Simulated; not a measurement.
Ga2Pt polymorphs, one row open

Level of theory: DFT PBE, scalar-relativistic, plane waves, PAW. Settings: cutoff 420 eV, Γ-centred meshes spaced at most about 0.3 Å⁻¹, and about 0.25 Å⁻¹ or finer for metals (2π included), Gaussian smearing. No spin polarisation.

Temperature and zero-point effects are left out. Rows are sorted by volume; energies count from the lowest form computed. Coordination counts all near atoms (those within 1.25 times the shortest distance at each site; a plus sign parts nearer from farther groups).

```
row                           form    source  atoms    coordination  V (Å³/atom)  gap on mesh (eV)  ΔE (meV/atom)
  1                         I4/mmm  invented      3    Ga 10, Pt 10         15.9                 0            155
  2  cubic Laves (C15) type, Fd-3m  invented      6   Ga 6+6, Pt 16         16.4                 0            711
  3           fluorite type, Fm-3m       COD      3    Ga 4+6, Pt 8         18.1                 0              0
  4                         P4/mmm  invented      3  Ga 4+6, Pt 8+2         18.6                 0            276
  5          rutile type, P4_2/mnm  invented      6      Ga 3, Pt 6         21.4                 0            141
  6            cuprite type, Pn-3m  invented      6      Ga 2, Pt 4         27.8                 0              ?
```

The cell of row 6:

```xyz
6
Lattice="5.5043 0.0000 0.0000 0.0000 5.5043 0.0000 0.0000 0.0000 5.5043" Properties=species:S:1:pos:R:3 pbc="T T T"
Ga    4.1283    4.1283    4.1283
Ga    1.3761    1.3761    4.1283
Ga    1.3761    4.1283    1.3761
Ga    4.1283    1.3761    1.3761
Pt    0.0000    0.0000    0.0000
Pt    2.7522    2.7522    2.7522
```

Task: Estimate the missing energy, and say where the row ranks.

Result: 0.52 eV/atom, which puts it above row 4 and below row 2. Counting all near atoms, row 6 has Ga 2, Pt 4 and the lowest form (row 3) has Ga 4+6, Pt 8.

The lowest form is a structure that the Crystallography Open Database (COD) lists.

Spin–orbit coupling, which can matter for Pt, is left out. Cells relaxed within their symmetry can be saddle points. Some types were kept out of the candidates beforehand, so the set may lack a known form.
